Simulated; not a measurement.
# NiS: input and output of an SCF run

We look at NiS: the coordinates of a database entry, unrelaxed (space group R3m), with 6 atoms per cell. Forces or pressure are large there, so the entry is far from the computed equilibrium and may be faulty or of a sample under other conditions, or the chosen U doesn't suit it. Source: COD entry 1538656, which need not be the ambient phase.

Method: DFT, r2SCAN+U, PAW, plane waves, scalar-relativistic (development build ahead of 0.2.0).

The input:

```yaml
crystal:
  lattice:
    - [4.79909281, 2.77075753, 1.04939047]
    - [-4.79909281, 2.77075753, 1.04939047]
    - [0.0, -5.54151505, 1.04939047]
  atoms:
    - { symbol: S, position: [0.714, 0.714, 0.361] }
    - { symbol: S, position: [0.361, 0.714, 0.714] }
    - { symbol: S, position: [0.714, 0.361, 0.714] }
    - { symbol: Ni, position: [0.0, 0.0, 0.264], spin: 2.0 }
    - { symbol: Ni, position: [0.264, 0.0, 0.0], spin: 2.0 }
    - { symbol: Ni, position: [0.0, 0.264, 0.0], spin: 2.0 }
magnetization:
  spin_polarized: true
hamiltonian:
  xc: r2scan
  pseudopotentials: { kind: paw }
  hubbard: { sites: [{ species: Ni, l: d, u_eff: 3.5 }] }
basis:
  ecutwfc: 500
kpoints:
  mp_grid: { grid: [5, 5, 5] }
scf:
  occupations: { method: fermi_dirac, width: 0.05 }
  lower_state_search: "off"
  algorithm: density_mixing
  max_iter: 40
  mixing: { algorithm: anderson, ndim: 1, beta: 0.4, preconditioner: kerker }
output:
  forces: true
  stress: true
  write_density: true
  write_potential: true
  elf: true
  volumetric_format: npy
```

Launched as:
```sh
dft run input.yaml --threads 2 --pin off --max-ram 5120MiB --backend cpu --events-out ev --progress --plain --runs-dir out
```

Program output, abridged:

```
S: projections on atomic orbitals take those of the free atom [Ne] 3s2 3p4, of charge +0.00 (hamiltonian.pseudopotentials.projection_atoms); the dataset's partial waves leave at most 1.6e-7 of an orbital's norm unspanned inside its sphere
Ni: projections on atomic orbitals take those of the free atom [Ne] 3s2 3p6 3d8 4s2, of charge +0.00 (hamiltonian.pseudopotentials.projection_atoms); the dataset's partial waves leave at most 1.6e-6 of an orbital's norm unspanned inside its sphere
Pseudopotentials: kind: paw
Pseudopotential: S, paw, valence charge 6, recommended cutoff 500 eV (meta_gga), S.paw
Pseudopotential: Ni, paw, valence charge 18, recommended cutoff 500 eV (meta_gga), Ni.paw
Functional definition: r2SCAN
Crystal: 6 atoms, lattice volume = 83.723 Å³
Basis set: ecut = 500 eV, 2133 PW (Γ), exchange–correlation on 180×180×180 points (64 copies of the dense FFT grid, shifted against one another)
Bands: 47, of which v1, the nominal top of the filled ones, is band 36 counted from 1 (35 counted from 0)
Symmetry: 6 space group operations
Space group: R3m (ITA 160), of the structure as read, at distance tolerance 4.4e-5 Å
Magnetic group: BNS 160.65 (UNI 1295), of the structure as read, at distance tolerance 4.4e-5 Å
k-points: 19 of 125 (time reversal used)
Non-local potential: S, projectors of the file, l = 0: 2, l = 1: 2, l = 2: 2
Non-local potential: Ni, projectors of the file, l = 0: 3, l = 1: 2, l = 2: 3, l = 3: 1
PAW frozen core: S, regenerated for the run's functional (the file was generated under x = pbe(κ = 0.804, μ = 0.2195149727645171), c = pbe(β = 0.06672455060314922))
PAW frozen core: Ni, regenerated for the run's functional (the file was generated under x = pbe(κ = 0.804, μ = 0.2195149727645171), c = pbe(β = 0.06672455060314922))
Initial density: superposition of atomic densities (chi_scale 0.1, normalization cell)
Starting moments: Σ|m| = 6 μB on 3 of 6 sites
Initial wavefunctions: pseudopotential atomic-orbital guess
Functional: x = r2scan, c = r2scan; τ floored in thin density (d = 2e-4 eV/Å³)
spin=Collinear: Kerker preconditioning applied to the charge; magnetization (m = ρ↑ − ρ↓) channel mixes plain (no charge-response kernel on spin).
SCF iter   1: F=-20238.516138 eV  HF=-20249.064696 eV  |F-HF|=1.05e1  |Δ(HF+E_count)|=         —  Δρ=1.78e-1 (↑3.50e-2 ↓1.78e-1)  dr2=1.69e1  dr2_τ=1.23e-1  dr2_m=8.01e0  M=2.393 μB ∫|m|=2.567 μB  β_m=0.40  ethr=3.10e-3  ⟨swp⟩=6.4  Hψ=7277  notcnv=0  defer=13
SCF iter   2: F=-20248.263910 eV  HF=-20249.358600 eV  |F-HF|=1.09e0  |Δ(HF+E_count)|=   2.94e-1  Δρ=9.03e-2 (↑9.03e-2 ↓4.43e-2)  dr2=2.34e0  dr2_τ=4.93e-2  dr2_m=2.69e0  M=3.799 μB ∫|m|=4.036 μB  β_m=1.11  ethr=3.10e-3  ⟨swp⟩=3.5  Hψ=4222  notcnv=0  defer=125
Mixer restart at iter 2: flushing history
spin-set hold released at iteration 2 (the charge has settled, or the pull on large starting moments outlasts its swing): the magnetisation degrees of freedom join the quasi-Newton model from the next iteration; the mixer history was flushed
SCF iter   3: F=-20249.833008 eV  HF=-20249.168304 eV  |F-HF|=6.65e-1  |Δ(HF+E_count)|=   1.90e-1  Δρ=3.82e-2 (↑1.71e-2 ↓3.82e-2)  dr2=1.84e0  dr2_τ=9.48e-3  dr2_m=1.25e-1  M=3.228 μB ∫|m|=3.618 μB  β_m=1.60  ethr=3.10e-3  ⟨swp⟩=2.7  Hψ=3956  notcnv=0  defer=148
SCF iter   4: F=-20251.096270 eV  HF=-20249.690006 eV  |F-HF|=1.41e0  |Δ(HF+E_count)|=   5.22e-1  Δρ=3.21e-2 (↑1.36e-2 ↓3.21e-2)  dr2=4.09e-1  dr2_τ=5.62e-3  dr2_m=2.48e-1  M=3.585 μB ∫|m|=3.987 μB  β_m=1.60  ethr=2.55e-3  ⟨swp⟩=2.8  Hψ=3110  notcnv=0  defer=134
SCF iter   5: F=-20251.416330 eV  HF=-20251.085574 eV  |F-HF|=3.31e-1  |Δ(HF+E_count)|=    1.40e0  Δρ=1.49e-2 (↑1.28e-2 ↓1.49e-2)  dr2=1.67e-1  dr2_τ=1.91e-3  dr2_m=7.60e-2  M=3.624 μB ∫|m|=3.981 μB  β_m=1.60  ethr=5.68e-4  ⟨swp⟩=2.6  Hψ=3610  notcnv=0  defer=134
SCF iter   6: F=-20251.521579 eV  HF=-20251.206068 eV  |F-HF|=3.16e-1  |Δ(HF+E_count)|=   1.20e-1  Δρ=1.77e-2 (↑9.32e-3 ↓1.77e-2)  dr2=1.55e-1  dr2_τ=1.12e-3  dr2_m=8.84e-2  M=3.797 μB ∫|m|=4.133 μB  β_m=1.60  ethr=2.32e-4  ⟨swp⟩=2.0  Hψ=3794  notcnv=0  defer=150
SCF iter   7: F=-20251.626499 eV  HF=-20251.470560 eV  |F-HF|=1.56e-1  |Δ(HF+E_count)|=   2.64e-1  Δρ=8.39e-3 (↑7.78e-3 ↓8.39e-3)  dr2=1.23e-1  dr2_τ=7.36e-4  dr2_m=3.50e-3  M=3.977 μB ∫|m|=4.304 μB  β_m=1.60  ethr=2.15e-4  ⟨swp⟩=2.0  Hψ=3424  notcnv=0  defer=150
SCF iter   8: F=-20251.676713 eV  HF=-20251.591381 eV  |F-HF|=8.53e-2  |Δ(HF+E_count)|=   1.21e-1  Δρ=7.51e-3 (↑5.17e-3 ↓7.51e-3)  dr2=7.41e-2  dr2_τ=3.10e-4  dr2_m=5.70e-3  M=4.000 μB ∫|m|=4.346 μB  β_m=1.60  ethr=1.70e-4  ⟨swp⟩=2.2  Hψ=2310  notcnv=0  defer=150
[... 21 iterations left out ...]
SCF iter  30: F=-20251.733190 eV  HF=-20251.733191 eV  |F-HF|=1.87e-7  |Δ(HF+E_count)|=   4.49e-7  Δρ=2.24e-5 (↑1.98e-5 ↓2.24e-5)  dr2=2.17e-6  dr2_τ=4.41e-9  dr2_m=4.39e-9  M=4.000 μB ∫|m|=4.436 μB  β_m=1.60  ethr=4.48e-9  ⟨swp⟩=1.0  Hψ=1630  notcnv=0  defer=154
SCF iter  31: F=-20251.733191 eV  HF=-20251.733191 eV  |F-HF|=1.61e-7  |Δ(HF+E_count)|=   2.77e-7  Δρ=1.82e-5 (↑1.60e-5 ↓1.82e-5)  dr2=1.47e-6  dr2_τ=2.85e-9  dr2_m=2.84e-9  M=4.000 μB ∫|m|=4.436 μB  β_m=1.60  ethr=3.02e-9  ⟨swp⟩=1.0  Hψ=1630  notcnv=0  defer=154
SCF iter  32: F=-20251.733191 eV  HF=-20251.733191 eV  |F-HF|=1.28e-7  |Δ(HF+E_count)|=   1.76e-7  Δρ=1.48e-5 (↑1.30e-5 ↓1.48e-5)  dr2=9.99e-7  dr2_τ=1.85e-9  dr2_m=1.91e-9  M=4.000 μB ∫|m|=4.436 μB  β_m=1.60  ethr=2.04e-9  ⟨swp⟩=1.0  Hψ=1630  notcnv=0  defer=154
SCF iter  33: F=-20251.733191 eV  HF=-20251.733191 eV  |F-HF|=9.64e-8  |Δ(HF+E_count)|=   1.13e-7  Δρ=1.21e-5 (↑1.06e-5 ↓1.21e-5)  dr2=6.81e-7  dr2_τ=1.22e-9  dr2_m=1.28e-9  M=4.000 μB ∫|m|=4.436 μB  β_m=1.60  ethr=1.39e-9  ⟨swp⟩=1.0  Hψ=1630  notcnv=0  defer=154
SCF iter  34: F=-20251.733191 eV  HF=-20251.733191 eV  |F-HF|=7.01e-8  |Δ(HF+E_count)|=   7.43e-8  Δρ=9.94e-6 (↑8.65e-6 ↓9.94e-6)  dr2=4.65e-7  dr2_τ=8.06e-10  dr2_m=8.87e-10  M=4.000 μB ∫|m|=4.436 μB  β_m=1.60  ethr=9.45e-10  ⟨swp⟩=1.0  Hψ=1630  notcnv=0  defer=154
SCF iter  35: F=-20251.733191 eV  HF=-20251.733191 eV  |F-HF|=4.94e-8  |Δ(HF+E_count)|=   4.99e-8  Δρ=8.20e-6 (↑7.10e-6 ↓8.20e-6)  dr2=3.18e-7  dr2_τ=5.38e-10  dr2_m=6.13e-10  M=4.000 μB ∫|m|=4.436 μB  β_m=1.60  ethr=6.45e-10  ⟨swp⟩=1.0  Hψ=1630  notcnv=0  defer=154
SCF iter  36: F=-20251.733191 eV  HF=-20251.733191 eV  |F-HF|=3.39e-8  |Δ(HF+E_count)|=   3.45e-8  Δρ=6.80e-6 (↑5.85e-6 ↓6.80e-6)  dr2=2.18e-7  dr2_τ=3.62e-10  dr2_m=4.35e-10  M=4.000 μB ∫|m|=4.436 μB  β_m=1.60  ethr=4.42e-10  ⟨swp⟩=1.0  Hψ=1630  notcnv=0  defer=154
SCF iter  37: F=-20251.733191 eV  HF=-20251.733191 eV  |F-HF|=2.25e-8  |Δ(HF+E_count)|=   2.44e-8  Δρ=5.66e-6 (↑4.84e-6 ↓5.66e-6)  dr2=1.50e-7  dr2_τ=2.45e-10  dr2_m=3.14e-10  M=4.000 μB ∫|m|=4.436 μB  β_m=1.60  ethr=3.03e-10  ⟨swp⟩=1.0  Hψ=1630  notcnv=0  defer=154
SCF iter  38: F=-20251.733191 eV  HF=-20251.733191 eV  |F-HF|=1.44e-8  |Δ(HF+E_count)|=   1.76e-8  Δρ=4.73e-6 (↑4.02e-6 ↓4.73e-6)  dr2=1.03e-7  dr2_τ=1.67e-10  dr2_m=2.25e-10  M=4.000 μB ∫|m|=4.436 μB  β_m=1.60  ethr=2.08e-10  ⟨swp⟩=7.1  Hψ=5571  notcnv=0
SCF iter  39: F=-20251.733191 eV  HF=-20251.733191 eV  |F-HF|=8.72e-9  |Δ(HF+E_count)|=   1.31e-8  Δρ=3.97e-6 (↑3.35e-6 ↓3.97e-6)  dr2=7.11e-8  dr2_τ=1.15e-10  dr2_m=1.67e-10  M=4.000 μB ∫|m|=4.436 μB  ethr=1.39e-10  ⟨swp⟩=6.7  Hψ=8976  notcnv=0
the last iteration of the SCF fills more bands at one k-point than at another: 35 at σ=↑ k=0 and 39 at σ=↑ k=2; 34 at every k-point of σ=↓ (a band counts as filled where it holds over half of its capacity, the bands of one level by their mean; [...]
SCF 1 converged in 39 iterations: F = -20251.733191 eV  dr2 = 7.11e-8
  greatest PAW one-centre occupation: 1.003 electrons in one spin orbital (limit 2), on the Ni atom at site 5 (counted from 0), in its partial waves of l = 1
this state was not tested for a lower state beside it, because the mixer in use, unlike msr1, does not test its closes by its own steps (another_mixer; see scf.mixing.algorithm and scf.lower_state_search)
SCF converged after 39 iterations
Magnetization: 4.0004 μB (38.0002 up, 33.9998 down)
Absolute magnetization: 4.4339 μB (∫|ρ↑−ρ↓|, with the PAW one-centre terms)
Spin contamination: 0.3238 ħ² per cell (⟨S²⟩ above its minimum at these occupations)
Per-site moments (μB) at R_I (Å): [(0.0425, 0.8993), (0.0425, 0.8993), (0.0425, 0.8993), (1.2749, 0.8993), (1.2749, 0.8993), (1.2749, 0.8993)]
Free energy (F): -20251.733191 eV
Harris-Foulkes:  -20251.733191 eV  (|F-HF|=8.72e-9)
Internal energy: -20251.721024 eV  (E = F + TS)
E sigma→0 (E₀):  -20251.727108 eV
Entropy (-TS):   -0.012167 eV (-2.028 meV/atom)
Fermi energy:    11.930203 eV
--- Per-component energies (eV) ---
  E_band       = -1236.247070
  E_kinetic    = 1164.384788
  E_local      = -14086.071888  (includes V_loc(G=0)·N_el)
  E_nonlocal   = 2018.227709
  E_hartree    = 6000.962968
  E_xc         = -511.506304
  E_vxc        = -632.305723  (∫ρ·V_xc dr)
  E_hubbard    = 3.020415  (on-site DFT+U / exact-exchange correction)
  E_vhub       = -38.857468  (the Hubbard potential's part of the band-sum identity)
  E_paw        = -6766.319497  (= ΣΔE_a)
  E_vpaw       = -1701.396971  (= ΣTr[D̂ρ^β])
  E_aug_tail   = 0.000716  (compensation charges beyond the density's cutoff)
  E_vtau       = 37.853234  (kinetic-family band-sum trace: ∫τ·v_τ [+ j·A + Jᵃ·Aᵃ] dr)
  E_ewald      = -8073.190426
  E_core_change = -1.229506  (= ΣΔE_core)
  E_smearing   = -0.012167  (= −TS)
  E_closure    = -0.000000  (closes the sum)
  Σ components = -20251.733191   (vs F -20251.733191, Δ=0.00e0)
--- Forces (eV/Å), atoms counted from 1 ---
  atom   1  S      0.00000000    -1.08403747     0.11361119
  atom   2  S      0.93880399     0.54201874     0.11361119
  atom   3  S     -0.93880399     0.54201874     0.11361119
  atom   4  Ni    -0.00000000     0.86365988    -0.11362056
  atom   5  Ni    -0.74795140    -0.43182994    -0.11362056
  atom   6  Ni     0.74795140    -0.43182994    -0.11362056
  max |Σ_I F_I| component: 2.81e-5 eV/Å
--- Stress (GPa, compression-positive) ---
       12.042040       0.000000      -0.000000
        0.000000      12.042040      -0.000000
       -0.000000      -0.000000      10.137000
  P = ⅓ Tr σ = 11.4070 GPa (114.070 kbar)
--- Band table (eV; the first three rows and the last of 38) ---
k-point 0 ↑: bands = ["-96.5831", "-96.5771", "-96.5771", "-55.6321", "-55.6258", "-55.6258", "-55.5858", "-55.5858", "-55.5631", "-55.2753", "-55.2211", "-55.2211", "-3.8386", "-1.8007", "-1.8007", "5.1301", "5.2879", "5.2879", "5.6173", "5.6173", "5.9242", "6.1250", "6.1250", "6.1612", "6.4882", "6.7356", "7.4677", "7.4677", "7.4923", "7.5948", "7.5948", "8.1237", "8.1237", "9.0382", "11.6580", "12.1241", "12.1241", "12.2050", "12.2050", "16.3865", "18.9184", "18.9184", "20.3704", "20.7822", "21.2650", "21.2650", [...]
k-point 1 ↑: bands = ["-96.5830", "-96.5769", "-96.5769", "-55.6344", "-55.6280", "-55.6280", "-55.5855", "-55.5855", "-55.5629", "-55.2751", "-55.2209", "-55.2209", "-3.3446", "-1.6670", "-1.6335", "5.0480", "5.2948", "5.3437", "5.4469", "5.6065", "5.8044", "6.0250", "6.2145", "6.3670", "6.8547", "7.0877", "7.3336", "7.4664", "7.4925", "7.6721", "7.7661", "8.1232", "8.4742", "9.3784", "9.7264", "10.3839", "10.3920", "12.2863", "12.3332", "17.1265", "18.6853", "18.7078", "19.5512", "21.1095", "21.3882", "21.6188", [...]
k-point 2 ↑: bands = ["-96.5830", "-96.5767", "-96.5767", "-55.6382", "-55.6315", "-55.6315", "-55.5852", "-55.5851", "-55.5625", "-55.2747", "-55.2207", "-55.2207", "-2.2166", "-1.4947", "-1.3260", "4.5039", "4.9665", "5.1505", "5.2097", "5.3445", "5.5674", "5.8230", "6.6534", "6.7973", "6.8120", "7.1116", "7.5054", "7.6098", "7.6428", "7.7540", "7.9925", "8.3256", "8.6062", "8.7713", "8.8879", "9.9474", "10.9607", "11.6375", "11.7128", "15.1397", "16.5475", "17.7406", "18.4472", "18.8828", "20.6723", "21.1133", [...]
k-point 18 ↓: bands = ["-94.2686", "-94.2615", "-94.2615", "-53.3286", "-53.2852", "-53.2851", "-53.2542", "-53.2542", "-53.2534", "-53.2389", "-53.2389", "-53.2388", "-1.6720", "-1.3864", "-1.2219", "4.9835", "5.4228", "5.5948", "6.1096", "6.5816", "6.9337", "7.7213", "7.7231", "7.9729", "8.4711", "8.5022", "8.8423", "9.1009", "9.2073", "9.2178", "9.7311", "9.7710", "10.0077", "10.4511", "12.6650", "12.6811", "14.3703", "14.6084", "14.8798", "16.1550", "17.8586", "18.0693", "19.0733", "19.4014", "20.1126", "20.6134", [...]
```

A static U favours moments and orbital order; the result depends on U and need not be the measured state. Only one magnetic start was run, with no search, so the state need not be the lowest.

The run took 2.1 min on 2 threads of Arm Neoverse N1 (shared host), peak memory 0.89 GiB.
